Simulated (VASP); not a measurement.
**MgSb: RPA correlation energy with PBE**

MgSb:

```
CELL_PARAMETERS angstrom
3.69637 0.00000 0.00000
-1.84819 3.20115 0.00000
0.00000 0.00000 4.33805
ATOMIC_POSITIONS crystal
Sb 0.66667 0.33333 0.50000
Mg 0.00000 0.00000 0.00000
```

The cell comes from a database or a generator and needn't be the stable form of this composition.

```json
{"Program": "VASP 6.6.1", "Task": "RPA correlation energy", "Functional": "PBE", "Potentials or basis": "VASP PAW PBE potentials, release 64 (Sb_d_GW, Mg_GW)", "Cutoff": "350 eV", "k mesh": "4 × 4 × 3", "Occupations": "gaussian, width 0.05 eV", "Spin": "no spin polarisation", "Cutoff of the response function": "250", "Frequency points": "12", "Further INCAR settings": "ALGO = ACFDT; EDIFF = 1e-08; NBANDS = 772"}
```

```
Band gap on the k mesh, mean-field level : none (metal or under the smearing width)
RPA correlation energy                   : -11.166 eV/atom
RPA total energy per cell                : -31.277 eV
RPA correlation energy per cell          : -22.332 eV
```

Levels at points of the mesh, in eV from the Fermi level:
```csv
k point,band 4,band 5,band 6,band 7,band 8,band 9,band 10,band 11,band 12
"(0.00, 0.00, 0.00)",-28.85,-28.82,-11.13,-2.42,-0.47,1.98,1.98,5.74,6.67
"(0.50, 0.00, 0.00)",-28.85,-28.81,-9.01,-5.13,-0.40,-0.02,2.20,3.57,3.68
```

Wall time 27 min on 1 thread of AMD EPYC 9R45 (Zen 5), with other jobs on the host, peak memory 0.63 GiB.

Caveat: the k mesh is coarse (spacing up to 0.49 Å⁻¹), so the values aren't converged; the ground state has no gap, which makes the many-body step unreliable. Spin-orbit coupling is left out, which matters for the levels of Sb.
